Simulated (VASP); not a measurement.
# PBE against r2SCAN over 6 crystals

Computed band gap (eV) at each level. Gaps hold for the cell as given (a database cell, not always the measured one). They are the smaller of the mesh's gap and, where one was run, the band path's. Brackets give the space group and the cell's volume in Å³ per atom. Not every cell is the stable form of its formula. Spin polarisation and spin-orbit coupling are off unless named.

- PBE: VASP (PAW files made for PBE); cutoffs 520 to 900 eV; k meshes of 162 to 512 points
- r2SCAN: VASP (PAW files made for PBE); cutoff 520 eV; k meshes of 162 to 512 points

| crystal | PBE | r2SCAN |
| --- | --- | --- |
| MoTe2 (P6_3/mmc, 6 atoms; 24.96) | 0.72 | 0.82 |
| MoS2 (P6_3/mmc, 6 atoms; 17.86) | 0.89 | 0.99 |
| CdS (P6_3mc, 4 atoms; 25.12) | 1.20 | 1.65 |
| BaTiO3 (Pm-3m; 12.86) | 1.74 | 2.13 |
| TiO2 (P4_2/mnm, 6 atoms; 10.44) | 1.84 | 2.21 |
| SiO2 (P4_2/mnm, 6 atoms; 8.04) | 5.02 | 5.96 |

r2SCAN lies above PBE in 6 of 6 crystals, with a median shift of +0.38 eV (+0.10 eV for MoTe2 to +0.94 eV for SiO2); a straight line gives r2SCAN ≈ 1.18 × PBE + 0.04 eV with a scatter of 0.09 eV. The figures use the values as printed. No column holds spin-orbit coupling, which bears on the band edges of MoTe2. Columns can differ in potentials, cutoffs, meshes, task and smearing within a row, which adds scatter of its own. Where several set-ups ran one level, the entry is one near their median; a run lay far from it for TiO2.

r2SCAN opens every gap, but the shift doesn't simply follow gap size: CdS gains more than BaTiO3 and TiO2 despite its smaller PBE gap. Orbital character probably matters as much. In the two molybdenum dichalcogenides both band edges carry much Mo d character, so a change of functional moves them largely together. In the other four crystals the gap separates anion p states from cation-derived s or d states, which respond differently. In CdS, a weaker push of the Cd d shell on the S p valence top may add to the opening.

Even so, the r2SCAN gaps of CdS, rutile TiO2, BaTiO3 and stishovite remain well below the measured ones. The kinetic-energy density makes the r2SCAN potential orbital-dependent and recovers part of the derivative discontinuity missing from PBE, but not the full quasiparticle gap. For BaTiO3, the ideal cubic cell also omits local Ti off-centring, which tends to widen the gap. The linear relation leans heavily on SiO2, the only wide-gap crystal, and is no general correction.

Wall-clock times: PBE single point (6 atoms), 38 s on one MPI rank; PBE band structure (5 runs, 4 to 6 atoms), 55 s to 7.7 min each on 1 to 2 MPI ranks; r2SCAN band structure (6 runs, 4 to 6 atoms), 64 s to 46 min each on 1 to 2 MPI ranks. They ran on various Intel Xeon processors. Launch command of the longest: `mpirun -np 1 vasp_std > vasp.out`. This isn't a like-for-like benchmark. The hosts were shared with other jobs, which can slow a run.
